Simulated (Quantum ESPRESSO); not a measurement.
# Ti (Im-3m) in Quantum ESPRESSO: a series of runs

Runs on Ti. Level: PBEsol. Tasks: band structure, single point, equation of state.

Everything below comes from runs of Quantum ESPRESSO 7.5. Logs are shortened: lines on timing, memory, paths and dates and some standing lists are left out, and cuts for length are marked.

## (1) Starting point

The structure is cubic, space group Im-3m (No. 229). The conventional cell has a = 3.282 Å, b = 3.282 Å, c = 3.282 Å, α = 90.00°, β = 90.00°, γ = 90.00°. Ti (site symmetry m-3m) has 8 Ti at 2.84 Å as nearest neighbours.

This isn't the form of Ti at room conditions, which is hcp.

## (2) Band structure, PBEsol

File pw.in:

```
&CONTROL
  calculation = 'scf'
  prefix = 'pwscf'
  outdir = './tmp'
  pseudo_dir = './pseudo'
  tprnfor = .true.
  tstress = .true.
  disk_io = 'low'
/
&SYSTEM
  ibrav = 0
  nat = 1
  ntyp = 1
  ecutwfc = 84
  nbnd = 12
  occupations = 'smearing'
  smearing = 'fd'
  degauss = 0.00367493
/
&ELECTRONS
  conv_thr = 2d-10
  electron_maxstep = 120
  mixing_beta = 0.5
/
ATOMIC_SPECIES
Ti    47.8670 Ti.upf
CELL_PARAMETERS angstrom
  -1.6410000000    1.6410000000    1.6410000000
   1.6410000000   -1.6410000000    1.6410000000
   1.6410000000    1.6410000000   -1.6410000000
ATOMIC_POSITIONS angstrom
Ti     0.0000000000    0.0000000000    0.0000000000
K_POINTS automatic
11 11 11 0 0 0
```

File bands.in:

```
&CONTROL
  calculation = 'bands'
  prefix = 'pwscf'
  outdir = './tmp'
  pseudo_dir = './pseudo'
  disk_io = 'low'
  verbosity = 'high'
/
&SYSTEM
  ibrav = 0
  nat = 1
  ntyp = 1
  ecutwfc = 84
  nbnd = 12
  occupations = 'smearing'
  smearing = 'fd'
  degauss = 0.00367493
/
&ELECTRONS
  conv_thr = 1d-08
  electron_maxstep = 120
  mixing_beta = 0.5
  diago_full_acc = .true.
/
ATOMIC_SPECIES
Ti    47.8670 Ti.upf
CELL_PARAMETERS angstrom
  -1.6410000000    1.6410000000    1.6410000000
   1.6410000000   -1.6410000000    1.6410000000
   1.6410000000    1.6410000000   -1.6410000000
ATOMIC_POSITIONS angstrom
Ti     0.0000000000    0.0000000000    0.0000000000
K_POINTS crystal
60
 0.0000000000  0.0000000000  0.0000000000 1
 0.0416666667 -0.0416666667  0.0416666667 1
 0.0833333333 -0.0833333333  0.0833333333 1
 0.1250000000 -0.1250000000  0.1250000000 1
 0.1666666667 -0.1666666667  0.1666666667 1
 0.2083333333 -0.2083333333  0.2083333333 1
 0.2500000000 -0.2500000000  0.2500000000 1
 0.2916666667 -0.2916666667  0.2916666667 1
 0.3333333333 -0.3333333333  0.3333333333 1
 0.3750000000 -0.3750000000  0.3750000000 1
 0.4166666667 -0.4166666667  0.4166666667 1
 0.4583333333 -0.4583333333  0.4583333333 1
 0.5000000000 -0.5000000000  0.5000000000 1
 0.4375000000 -0.4375000000  0.5000000000 1
 0.3750000000 -0.3750000000  0.5000000000 1
 0.3125000000 -0.3125000000  0.5000000000 1
 0.2500000000 -0.2500000000  0.5000000000 1
 0.1875000000 -0.1875000000  0.5000000000 1
 0.1250000000 -0.1250000000  0.5000000000 1
 0.0625000000 -0.0625000000  0.5000000000 1
 0.0000000000  0.0000000000  0.5000000000 1
 0.0000000000  0.0000000000  0.4444444444 1
 0.0000000000  0.0000000000  0.3888888889 1
 0.0000000000  0.0000000000  0.3333333333 1
 0.0000000000  0.0000000000  0.2777777778 1
 0.0000000000  0.0000000000  0.2222222222 1
 0.0000000000  0.0000000000  0.1666666667 1
 0.0000000000  0.0000000000  0.1111111111 1
 0.0000000000  0.0000000000  0.0555555556 1
 0.0000000000  0.0000000000  0.0000000000 1
 0.0227272727  0.0227272727  0.0227272727 1
 0.0454545455  0.0454545455  0.0454545455 1
 0.0681818182  0.0681818182  0.0681818182 1
 0.0909090909  0.0909090909  0.0909090909 1
 0.1136363636  0.1136363636  0.1136363636 1
 0.1363636364  0.1363636364  0.1363636364 1
 0.1590909091  0.1590909091  0.1590909091 1
 0.1818181818  0.1818181818  0.1818181818 1
 0.2045454545  0.2045454545  0.2045454545 1
 0.2272727273  0.2272727273  0.2272727273 1
 0.2500000000  0.2500000000  0.2500000000 1
 0.2708333333  0.1875000000  0.2708333333 1
 0.2916666667  0.1250000000  0.2916666667 1
 0.3125000000  0.0625000000  0.3125000000 1
 0.3333333333  0.0000000000  0.3333333333 1
 0.3541666667 -0.0625000000  0.3541666667 1
 0.3750000000 -0.1250000000  0.3750000000 1
 0.3958333333 -0.1875000000  0.3958333333 1
 0.4166666667 -0.2500000000  0.4166666667 1
 0.4375000000 -0.3125000000  0.4375000000 1
 0.4583333333 -0.3750000000  0.4583333333 1
 0.4791666667 -0.4375000000  0.4791666667 1
 0.5000000000 -0.5000000000  0.5000000000 1
 0.2500000000  0.2500000000  0.2500000000 1
 0.2083333333  0.2083333333  0.2916666667 1
 0.1666666667  0.1666666667  0.3333333333 1
 0.1250000000  0.1250000000  0.3750000000 1
 0.0833333333  0.0833333333  0.4166666667 1
 0.0416666667  0.0416666667  0.4583333333 1
 0.0000000000  0.0000000000  0.5000000000 1
```

Potentials or basis: PseudoDojo 0.4.1 SR PBEsol standard.

Command:

```console
$ OMP_NUM_THREADS=1 pw.x -in pw.in > pw.out
$ OMP_NUM_THREADS=1 pw.x -in bands.in > bands.out
```

pw.out:

```text
This program is part of the open-source Quantum ESPRESSO suite
     for quantum simulation of materials; please cite
[... 9 lines left out ...]
     --------------------
     sticks:   dense  smooth     PW     G-vecs:    dense   smooth      PW
     Sum         727     727    221                12479    12479    2123

     Using Slab Decomposition

     bravais-lattice index     =            0
     lattice parameter (alat)  =       5.3712  a.u.
     unit-cell volume          =     119.2840 (a.u.)^3
     number of atoms/cell      =            1
     number of atomic types    =            1
     number of electrons       =        12.00
     number of Kohn-Sham states=           12
     kinetic-energy cutoff     =      84.0000  Ry
     charge density cutoff     =     336.0000  Ry
     scf convergence threshold =      2.0E-10
     mixing beta               =       0.5000
     number of iterations used =            8  plain     mixing
     Exchange-correlation= PBESOL
                           (   1   4  10   8   0   0   0)

     celldm(1)=   5.371160  celldm(2)=   0.000000  celldm(3)=   0.000000
     celldm(4)=   0.000000  celldm(5)=   0.000000  celldm(6)=   0.000000

     crystal axes: (cart. coord. in units of alat)
               a(1) = (  -0.577350   0.577350   0.577350 )
               a(2) = (   0.577350  -0.577350   0.577350 )
               a(3) = (   0.577350   0.577350  -0.577350 )

     reciprocal axes: (cart. coord. in units 2 pi/alat)
               b(1) = ( -0.000000  0.866025  0.866025 )
               b(2) = (  0.866025 -0.000000  0.866025 )
               b(3) = (  0.866025  0.866025  0.000000 )

     PseudoPot. # 1 for Ti read from file:
     Ti.upf
     Pseudo is Norm-conserving + core correction, Zval = 12.0
     Generated using ONCVPSP code by D. R. Hamann
     Using radial grid of 1586 points,  6 beta functions with:
                l(1) =   0
                l(2) =   0
                l(3) =   1
                l(4) =   1
                l(5) =   2
                l(6) =   2

     atomic species   valence    mass     pseudopotential
     Ti               12.00    47.86700     Ti( 1.00)

     48 Sym. Ops., with inversion, found

   Cartesian axes

     site n.     atom                  positions (alat units)
         1        Ti     tau(   1) = (   0.0000000   0.0000000   0.0000000  )

     number of k points=    56  Fermi-Dirac smearing, width (Ry)=  0.0037
                       cart. coord. in units 2pi/alat
        k(    1) = (   0.0000000   0.0000000   0.0000000), wk =   0.0015026
        k(    2) = (   0.0787296   0.0787296   0.0000000), wk =   0.0180316
        k(    3) = (   0.1574592   0.1574592   0.0000000), wk =   0.0180316
        k(    4) = (   0.2361887   0.2361887   0.0000000), wk =   0.0180316
        k(    5) = (   0.3149183   0.3149183   0.0000000), wk =   0.0180316
        k(    6) = (   0.3936479   0.3936479   0.0000000), wk =   0.0180316
[... 48 lines left out ...]
        k(   55) = (  -0.7872958  -0.0787296  -0.0787296), wk =   0.0120210
        k(   56) = (  -0.0000000  -0.0000000   0.7872958), wk =   0.0090158

     Dense  grid:    12479 G-vectors     FFT dimensions: (  32,  32,  32)

     Initial potential from superposition of free atoms

     starting charge      11.9985, renormalised to      12.0000
     Starting wfcs are   10 randomized atomic wfcs +    2 random wfcs

     Self-consistent Calculation

     iteration #  1     ecut=    84.00 Ry     beta= 0.50
     Davidson diagonalization with overlap
     ethr =  1.00E-02,  avg # of iterations =  3.4

     Threshold (ethr) on eigenvalues was too large:
     Diagonalizing with lowered threshold

     Davidson diagonalization with overlap
     ethr =  3.17E-04,  avg # of iterations =  1.2

     total energy              =    -118.58154443 Ry
     estimated scf accuracy    <       0.04015988 Ry

     iteration #  2     ecut=    84.00 Ry     beta= 0.50
     Davidson diagonalization with overlap
     ethr =  3.35E-04,  avg # of iterations =  1.9

[... 57 lines left out ...]
    15.3533  15.6017  25.7287  28.0537

          k = 0.3149 0.3149 0.0000 (  1553 PWs)   bands (ev):

   -43.4397 -20.0705 -19.7011 -19.5344   9.9364  12.5832  13.1580  15.3866
    15.7112  16.2594  23.3055  26.8447

          k = 0.3936 0.3936 0.0000 (  1552 PWs)   bands (ev):

   -43.4204 -20.1659 -19.7318 -19.5350  10.3088  12.3990  13.7077  15.4605
    15.7954  16.8891  21.6183  26.1515

          k = 0.1575 0.0787 0.0787 (  1529 PWs)   bands (ev):

   -43.5156 -19.6817 -19.5660 -19.5442   7.6563  13.4395  13.4980  14.3536
    15.1471  15.5443  28.7736  29.4740

          k = 0.2362 0.1575 0.0787 (  1543 PWs)   bands (ev):

   -43.4847 -19.8354 -19.6193 -19.5502   8.6064  13.0829  13.1744  15.0457
    15.1118  15.6474  27.0013  28.2089

          k = 0.3149 0.2362 0.0787 (  1554 PWs)   bands (ev):

   -43.4510 -19.9965 -19.6835 -19.5527   9.6920  12.7143  12.9252  15.2001
    15.7443  16.0390  24.5353  27.0096

          k = 0.3936 0.3149 0.0787 (  1563 PWs)   bands (ev):

   -43.4251 -20.1168 -19.7331 -19.5541  10.3699  12.4738  13.1708  15.3810
    15.8550  16.9052  22.3196  26.1273

          k = 0.4724 0.3936 0.0787 (  1556 PWs)   bands (ev):

   -43.4154 -20.1611 -19.7516 -19.5547  10.5131  12.3886  13.5122  15.4191
    15.9474  17.3029  21.3280  25.7996

          k = 0.3149 0.1575 0.1575 (  1556 PWs)   bands (ev):

   -43.4552 -19.9570 -19.6739 -19.5748   9.6176  12.6908  12.8993  15.0467
    15.7706  16.0398  25.8580  26.0676

          k = 0.3936 0.2362 0.1575 (  1561 PWs)   bands (ev):

   -43.4279 -20.0535 -19.7496 -19.5855  10.5727  12.3894  12.7749  15.2205
    15.8591  17.1062  23.4813  24.9916

          k = 0.4724 0.3149 0.1575 (  1558 PWs)   bands (ev):

   -43.4116 -20.1048 -19.8021 -19.5894  10.9582  12.3695  12.8862  15.3823
    15.9467  18.0710  21.5674  24.3752
[... 163 lines left out ...]
   -43.3762 -20.0334 -19.9459 -19.7074  11.6117  11.6757  13.1777  15.4605
    16.0977  19.5403  21.8679  22.1491

          k =-0.0000-0.0000 0.4724 (  1545 PWs)   bands (ev):

   -43.4126 -19.9029 -19.7791 -19.7791  10.4889  12.4929  14.1946  14.1946
    15.2958  16.4444  26.6957  26.6958

          k =-0.0000-0.0787 0.5511 (  1541 PWs)   bands (ev):

   -43.3857 -19.9877 -19.8366 -19.7988  11.0194  11.8952  14.3027  14.5806
    15.9934  17.1438  24.1533  25.2528

          k =-0.0000-0.1575 0.6298 (  1555 PWs)   bands (ev):

   -43.3696 -20.0550 -19.8705 -19.7925  11.2414  11.5959  14.2506  14.7060
    16.6738  18.5936  21.7128  24.2975

          k = 0.0787-0.0787 0.6298 (  1556 PWs)   bands (ev):

   -43.3653 -20.0154 -19.9098 -19.8154  11.2127  11.4601  14.3363  15.2505
    16.3069  18.4597  23.0359  23.0715

          k =-0.7873-0.1575-0.1575 (  1564 PWs)   bands (ev):

   -43.3577 -20.0259 -19.9449 -19.8131  11.2472  11.3179  14.2674  15.5697
    16.4770  20.0229  21.1378  22.5566

          k =-0.0000-0.0000 0.6298 (  1565 PWs)   bands (ev):

   -43.3613 -19.9679 -19.8964 -19.8964  11.0596  11.3892  15.1667  15.1667
    16.0755  17.9656  23.6695  23.6695

          k =-0.0000-0.0787 0.7086 (  1557 PWs)   bands (ev):

   -43.3467 -20.0048 -19.9316 -19.9047  11.0084  11.0728  15.4257  15.5624
    16.5820  19.4907  21.7714  22.5914

          k =-0.7873-0.0787-0.0787 (  1554 PWs)   bands (ev):

   -43.3398 -19.9835 -19.9835 -19.9111  10.9208  10.9208  15.5094  16.4026
    16.4026  20.9733  20.9733  21.3841

          k =-0.0000-0.0000 0.7873 (  1557 PWs)   bands (ev):

   -43.3331 -19.9775 -19.9676 -19.9676  10.7742  10.7858  16.3725  16.3725
    16.5673  20.4066  21.3574  21.3574

     the Fermi energy is    12.7508 ev

!    total energy              =    -118.59245742 Ry
     estimated scf accuracy    <          6.1E-11 Ry
     smearing contrib. (-TS)   =      -0.00166053 Ry
     internal energy E=F+TS    =    -118.59079689 Ry

     The total energy is F=E-TS. E is the sum of the following terms:
     one-electron contribution =     -41.24540716 Ry
     hartree contribution      =      24.40917458 Ry
     xc contribution           =     -17.25879510 Ry
     ewald contribution        =     -84.49576921 Ry

     convergence has been achieved in   9 iterations

     Forces acting on atoms (cartesian axes, Ry/au):

     atom    1 type  1   force =     0.00000000    0.00000000    0.00000000

     Total force =     0.000000     Total SCF correction =     0.000000

     Computing stress (Cartesian axis) and pressure

          total   stress  (Ry/bohr**3)                   (kbar)     P=      -66.67
  -0.00045324   0.00000000   0.00000000          -66.67        0.00        0.00
   0.00000000  -0.00045324   0.00000000            0.00      -66.67        0.00
   0.00000000   0.00000000  -0.00045324            0.00        0.00      -66.67

=------------------------------------------------------------------------------=
   JOB DONE.
=------------------------------------------------------------------------------=
```

It took 14 s on 1 thread of AMD EPYC 7B13 (Zen 3), shared host; peak memory 0.09 GiB.

Results:

```yaml
Free_energy: -1613.5326 eV
Pressure: -6.7 GPa
Band_gap_on_the_k_mesh: none (metal or under the smearing width)
```

Levels at the corners of the path, in eV from the Fermi level:
```
point  band 4  band 5  band 6  band 7  band 8  band 9
    Γ  -32.28   -5.90    0.99    0.99    0.99    2.73
    H  -32.73   -2.04   -2.04    3.88    3.88    3.88
    N  -32.29   -2.41   -0.38    1.09    2.71    3.06
    Γ  -32.28   -5.90    0.99    0.99    0.99    2.73
    P  -32.60   -0.60   -0.60   -0.60    3.11    3.11
    H  -32.73   -2.04   -2.04    3.88    3.88    3.88
    P  -32.60   -0.60   -0.60   -0.60    3.11    3.11
    N  -32.29   -2.41   -0.38    1.09    2.71    3.06
```

## (3) Single point, PBEsol, 16.62 Å³/atom

Edit pw.in of step 2 so:

```diff
@@ -7,3 +7,3 @@
   tstress = .true.
-  disk_io = 'low'
+  disk_io = 'nowf'
 /
@@ -27,6 +27,6 @@
 CELL_PARAMETERS angstrom
-  -1.6410000000    1.6410000000    1.6410000000
-   1.6410000000   -1.6410000000    1.6410000000
-   1.6410000000    1.6410000000   -1.6410000000
-ATOMIC_POSITIONS angstrom
+  -1.6075008044    1.6075008044    1.6075008044
+   1.6075008044   -1.6075008044    1.6075008044
+   1.6075008044    1.6075008044   -1.6075008044
+ATOMIC_POSITIONS crystal
 Ti     0.0000000000    0.0000000000    0.0000000000
```

Potentials or basis: PseudoDojo 0.4.1 SR PBEsol standard.

Command:

```console
$ OMP_NUM_THREADS=1 pw.x -in pw.in > pw.out
```

Wall time 8.6 s (1 thread of AMD EPYC 7B13 (Zen 3), shared host); peak memory 0.09 GiB.

Results (log left out):

| Item | Value |
| --- | --- |
| Free energy | -1613.5572 eV |
| Pressure | -0.5 GPa |
| Band gap on the k mesh | none (metal or under the smearing width) |

## (4) Single point, PBEsol, 16.97 Å³/atom

Edit pw.in of step 3 so:

```diff
@@ -27,5 +27,5 @@
 CELL_PARAMETERS angstrom
-  -1.6075008044    1.6075008044    1.6075008044
-   1.6075008044   -1.6075008044    1.6075008044
-   1.6075008044    1.6075008044   -1.6075008044
+  -1.6188216056    1.6188216056    1.6188216056
+   1.6188216056   -1.6188216056    1.6188216056
+   1.6188216056    1.6188216056   -1.6188216056
 ATOMIC_POSITIONS crystal
```

Command:

```console
$ OMP_NUM_THREADS=1 pw.x -in pw.in > pw.out
```

It took 8.6 s on 1 thread of AMD EPYC 7B13 (Zen 3), shared host; peak memory 0.09 GiB.

Results (log left out):

* Free energy: -1613.5536 eV
* Pressure: -2.8 GPa
* Band gap on the k mesh: none (metal or under the smearing width)

## (5) Single point, PBEsol, 17.32 Å³/atom

Edit pw.in of step 4 so:

```diff
@@ -27,5 +27,5 @@
 CELL_PARAMETERS angstrom
-  -1.6188216056    1.6188216056    1.6188216056
-   1.6188216056   -1.6188216056    1.6188216056
-   1.6188216056    1.6188216056   -1.6188216056
+  -1.6299862453    1.6299862453    1.6299862453
+   1.6299862453   -1.6299862453    1.6299862453
+   1.6299862453    1.6299862453   -1.6299862453
 ATOMIC_POSITIONS crystal
```

Command:

```console
$ OMP_NUM_THREADS=1 pw.x -in pw.in > pw.out
```

It took 9.2 s on 1 thread of AMD EPYC 7B13 (Zen 3), shared host; peak memory 0.09 GiB.

It converged, with:

```
Free energy            : -1613.5452 eV
Pressure               : -4.8 GPa
Band gap on the k mesh : none (metal or under the smearing width)
```

## (6) Single point, PBEsol, 17.68 Å³/atom

Edit pw.in of step 5 so:

```diff
@@ -27,5 +27,5 @@
 CELL_PARAMETERS angstrom
-  -1.6299862453    1.6299862453    1.6299862453
-   1.6299862453   -1.6299862453    1.6299862453
-   1.6299862453    1.6299862453   -1.6299862453
+  -1.6410000000    1.6410000000    1.6410000000
+   1.6410000000   -1.6410000000    1.6410000000
+   1.6410000000    1.6410000000   -1.6410000000
 ATOMIC_POSITIONS crystal
```

Potentials or basis: PseudoDojo 0.4.1 SR PBEsol standard.

Command:

```console
$ OMP_NUM_THREADS=1 pw.x -in pw.in > pw.out
```

Run time: 9.8 s. Hardware: 1 thread of AMD EPYC 7B13 (Zen 3), shared host; peak memory 0.09 GiB.

The run converged. Its results:

```yaml
Free_energy: -1613.5326 eV
Pressure: -6.7 GPa
Band_gap_on_the_k_mesh: none (metal or under the smearing width)
```

## (7) Single point, PBEsol, 18.03 Å³/atom

Edit pw.in of step 6 so:

```diff
@@ -27,5 +27,5 @@
 CELL_PARAMETERS angstrom
-  -1.6410000000    1.6410000000    1.6410000000
-   1.6410000000   -1.6410000000    1.6410000000
-   1.6410000000    1.6410000000   -1.6410000000
+  -1.6518678664    1.6518678664    1.6518678664
+   1.6518678664   -1.6518678664    1.6518678664
+   1.6518678664    1.6518678664   -1.6518678664
 ATOMIC_POSITIONS crystal
```

Command:

```console
$ OMP_NUM_THREADS=1 pw.x -in pw.in > pw.out
```

Run time: 9.3 s. Hardware: 1 thread of AMD EPYC 7B13 (Zen 3), shared host; peak memory 0.09 GiB.

It converged, with:

| Item | Value |
| --- | --- |
| Free energy | -1613.5160 eV |
| Pressure | -8.4 GPa |
| Band gap on the k mesh | none (metal or under the smearing width) |

## (8) Single point, PBEsol, 18.38 Å³/atom

Edit pw.in of step 7 so:

```diff
@@ -27,5 +27,5 @@
 CELL_PARAMETERS angstrom
-  -1.6518678664    1.6518678664    1.6518678664
-   1.6518678664   -1.6518678664    1.6518678664
-   1.6518678664    1.6518678664   -1.6518678664
+  -1.6625945817    1.6625945817    1.6625945817
+   1.6625945817   -1.6625945817    1.6625945817
+   1.6625945817    1.6625945817   -1.6625945817
 ATOMIC_POSITIONS crystal
```

Command:

```console
$ OMP_NUM_THREADS=1 pw.x -in pw.in > pw.out
```

Wall time 9.8 s (1 thread of AMD EPYC 7B13 (Zen 3), shared host); peak memory 0.09 GiB.

It converged, with:

* Free energy: -1613.4959 eV
* Pressure: -9.9 GPa
* Band gap on the k mesh: none (metal or under the smearing width)

## (9) Single point, PBEsol, 18.74 Å³/atom

Edit pw.in of step 8 so:

```diff
@@ -27,5 +27,5 @@
 CELL_PARAMETERS angstrom
-  -1.6625945817    1.6625945817    1.6625945817
-   1.6625945817   -1.6625945817    1.6625945817
-   1.6625945817    1.6625945817   -1.6625945817
+  -1.6731846416    1.6731846416    1.6731846416
+   1.6731846416   -1.6731846416    1.6731846416
+   1.6731846416    1.6731846416   -1.6731846416
 ATOMIC_POSITIONS crystal
```

Potentials or basis: PseudoDojo 0.4.1 SR PBEsol standard.

Command:

```console
$ OMP_NUM_THREADS=1 pw.x -in pw.in > pw.out
```

It took 9 s on 1 thread of AMD EPYC 7B13 (Zen 3), shared host; peak memory 0.09 GiB.

Results (log left out):

```yaml
Free_energy: -1613.4725 eV
Pressure: -11.3 GPa
Band_gap_on_the_k_mesh: none (metal or under the smearing width)
```

## (10) Equation of state, PBEsol

Potentials or basis: PseudoDojo 0.4.1 SR PBEsol standard.

No new run: the results of the series are fitted here.

Results:

| Item | Value |
| --- | --- |
| Equilibrium volume | 16.54 Å³/atom (rough: see the caveat) |
| Bulk modulus | 112 GPa (rough) |

Energy against volume, from the lowest point:
```csv
volume (Å³/atom),energy (meV/atom)
16.616,0.00
16.969,3.62
17.323,11.98
17.676,24.63
18.030,41.20
18.383,61.33
18.737,84.70
```

Caveat: the minimum lies near or beyond the end of the volumes run.
